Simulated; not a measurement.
**Spin–orbit splittings in AlPt**

```yaml
crystal:
  lattice:
    - [3.09155, 0.00000, 0.00000]
    - [0.00000, 3.09155, 0.00000]
    - [0.00000, 0.00000, 3.09155]
  atoms:
    - { symbol: Al, position: [0.00000, 0.00000, 0.00000] }
    - { symbol: Pt, position: [0.50000, 0.50000, 0.50000] }
```

Atom numbers follow the list: Al1, Pt2.

Conventional cell: a = 3.092 Å, b = 3.092 Å, c = 3.092 Å, α = 90.00°, β = 90.00°, γ = 90.00°. Around Al (atom 1) lie 8 Pt at 2.68 Å. Pt (atom 2) has 8 Al at 2.68 Å as nearest neighbours.

Structure from Materials Project entry mp-10903 (possibly hypothetical), not relaxed further.

Spin polarisation is left out, and whether a magnetic state lies lower isn't shown here.

Levels of theory: DFT, PBE, all-electron LAPW, scalar-relativistic; DFT, PBE, all-electron LAPW, Dirac equation with spin-orbit coupling.

Sampling and basis: a Γ-centred 11×11×11 k mesh, Fermi–Dirac smearing of 0.03 eV, basis error target 1 meV/atom, no spin polarisation.

Levels between -4 and 3 eV, each run counted from its own valence-band top where it has a gap, else its Fermi level. Scalar levels are listed once for both spins; with the coupling every spinor state is counted. Levels near the edges of the range can cross them.

(1) At Γ (0.000, 0.000, 0.000) the scalar-relativistic levels are -2.66 (×3). What are they with spin–orbit coupling?

(2) At R (0.500, 0.500, 0.500) the scalar-relativistic levels are -1.36 (×2), 0.56, 1.78 (×3). What are they with spin–orbit coupling?

(3) At X (0.000, 0.500, 0.000) the scalar-relativistic levels are -2.46, -0.95. What are they with spin–orbit coupling?

Results:

(1) -2.87 (×4), -2.10 (×2).

(2) -1.38 (×4), 0.56 (×2), 0.59 (×2), 2.25 (×4).

(3) -3.82 (×2), -2.33 (×2), -0.87 (×2).

Cost: of two timed runs behind this (inputs of 2 atoms), the shorter took 12 s of wall time and the longer 2 min, on one thread (processor not recorded). The program was a development build.
